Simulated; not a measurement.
A run of the program is set up as follows.

Contents of input.yaml:

```yaml
crystal:
  lattice:
    - [4.9476, 0.0, 0.0]
    - [0.0, 3.3787, 0.0]
    - [-1.159538379, 0.0, 8.6707107643]
  atoms:
    - { symbol: Ti, position: [0.7128, 0.75, 0.849] }
    - { symbol: Ti, position: [0.2872, 0.25, 0.151] }
    - { symbol: S, position: [0.1117, 0.75, 0.327] }
    - { symbol: S, position: [0.8883, 0.25, 0.673] }
    - { symbol: S, position: [0.2399, 0.75, 0.9486] }
    - { symbol: S, position: [0.7601, 0.25, 0.0514] }
    - { symbol: S, position: [0.5386, 0.75, 0.3236] }
    - { symbol: S, position: [0.4614, 0.25, 0.6764] }
hamiltonian:
  xc: lda
  pseudopotentials: { kind: paw }
  hubbard: { sites: [{ species: Ti, l: d, u_eff: 8.0 }] }
kpoints:
  mp_grid: { grid: [5, 6, 3] }
scf:
  occupations: { method: fermi_dirac, width: 0.05 }
output:
  forces: true
  stress: true
  eigenvalues: true
```

Potentials or basis: built-in PAW.

The run is started by

```sh
$ dft run input.yaml --threads 4 --pin off --max-ram 11264MiB --backend cpu --events-out ev --progress --plain --runs-dir out
```

Problem. Predict the band gap on the k mesh.

Solution. 0.72 eV, indirect (least direct gap 1.18 eV).

Problem. Predict the largest force.

Solution. 0.948 eV/Å.

Problem. What does it give for the pressure?

Solution. 0.0 GPa.

Stress tensor (GPa, compression positive):
```
-3.37  0.00  0.55
 0.00  2.79  0.00
 0.55  0.00  0.53
```

Caveat: odd divisions of the mesh miss points on the zone boundary, where band edges often lie, so the gap on the mesh can be too wide; the PAW data sets come from PBE, with cores solved anew for the run's functional, which leaves a small shift of forces and pressure. A k mesh can miss the band edges.

Run time: the LDA+U single point behind this (8 atoms in its input) needed 3.8 s of wall time on 4 threads of Arm Neoverse V2, with a peak memory of 0.61 GiB. The host was shared with other jobs. The program was a development build.
